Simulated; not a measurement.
A calculation with the unnamed code. Plane-wave DFT: natural occupations of the f shells on orthogonalised atomic orbitals at the end of the run, rising, by spin; atoms or cell relaxed as the task says.

```
cell
1.0
     2.6426   -2.6426   -5.7853
     2.6426   -2.6426    5.7853
    -5.2851   -5.2851    0.0000
Ce Ca Mo O
1 3 4 16
Direct
  0.9988 0.0021 0.4999
  0.5014 0.5001 0.0002
  0.5014 0.0012 0.2448
  0.0002 0.5000 0.7556
  0.5002 0.5013 0.5003
  0.0025 0.9989 0.0002
  0.0006 0.5001 0.2492
  0.5014 0.0009 0.7513
  0.3836 0.2193 0.4526
  0.8827 0.7183 0.9528
  0.1299 0.4629 0.0529
  0.6298 0.9634 0.5530
  0.0384 0.3724 0.4502
  0.5386 0.8716 0.9475
  0.2832 0.1188 0.0477
  0.7838 0.6175 0.5487
  0.7208 0.3857 0.2047
  0.2213 0.8876 0.7025
  0.4648 0.6302 0.3031
  0.9687 0.1295 0.7974
  0.1162 0.7834 0.2983
  0.6157 0.2807 0.7958
  0.8731 0.0346 0.2013
  0.3713 0.5366 0.6974
```

Starting moments (μB): Ce 1; others 0.

- cell charge: 1 e
- spin: collinear
- scf start: searched state
- lower state search: off
- functional: PBE
- wave cutoff: 420 eV
- k mesh: 2, 2, 2
- k shift: 0.5, 0.5, 0.5 mesh steps
- gaussian smearing: 0.02 eV
- task: relax atoms

How are the f shells occupied at the end?



```tsv
shell atom	shell element	shell spin	shell occupation 1 (e)	shell occupation 2 (e)	shell occupation 3 (e)	shell occupation 4 (e)	shell occupation 5 (e)	shell occupation 6 (e)	shell occupation 7 (e)
1	Ce	up	0.02	0.02	0.02	0.02	0.02	0.03	0.94
1	Ce	down	0.01	0.02	0.02	0.02	0.02	0.02	0.03
```

Caveats: 4f shell without a U, which puts 4f levels too near the Fermi level; occupations loosely converged; open f or d shells may hold a state above the lowest; the supercell is small; a known weakness of the program can leave open 4f or 5f shells on a higher state.

Time and hardware: 5 timed runs behind this took 2 s to 3.7 min of wall time each (median 22 s), on 8 threads of Intel Xeon Platinum 8259CL (Skylake/Cascade Lake). Of these: PBE single point (24 atoms), 2 s; PBE cell relaxation (12 atoms), 22 s; PBE relaxation (24 atoms), 54 s; PBE phonon run, 3.7 min. The times give a sense of scale, and aren't a controlled comparison. The hosts were shared, so the times are rough. The program was a development build.
